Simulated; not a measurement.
AlPt:

```
Pt Al
1.0
     3.09155    0.00000    0.00000
     0.00000    3.09155    0.00000
     0.00000    0.00000    3.09155
Pt Al
1 1
Direct
  0.50000 0.50000 0.50000
  0.00000 0.00000 0.00000
```

Measurements of this composition are mostly on another form, of space group No. 198.

Base run:

| Item | Value |
| --- | --- |
| Program | unnamed code |
| Functional | RPBE |
| Potentials or basis | all-electron LAPW, scalar-relativistic |
| Cutoff | 229 eV (chosen from the basis error) |
| Basis error allowed | 0.001 eV/atom |
| k mesh | 9 × 9 × 9 |
| Occupations | fermi-dirac, width 0.05 eV |
| Spin | no spin polarisation |

Its results: pressure 2.9 GPa.

**Question.** The run is repeated on the same cell with these changes: functional from RPBE to PBE. What comes out?

**Answer.** Pressure -0.2 GPa.

PBE binds more tightly than RPBE, so the same cell stands under less pressure.

Wall times with 2 atoms in the input: RPBE band structure, 13 s; PBE band structure, 13 s. They ran on one thread of Arm Neoverse V1. Each time covers all that its run computed. The hosts were shared, so the times are rough. The program was a development build.
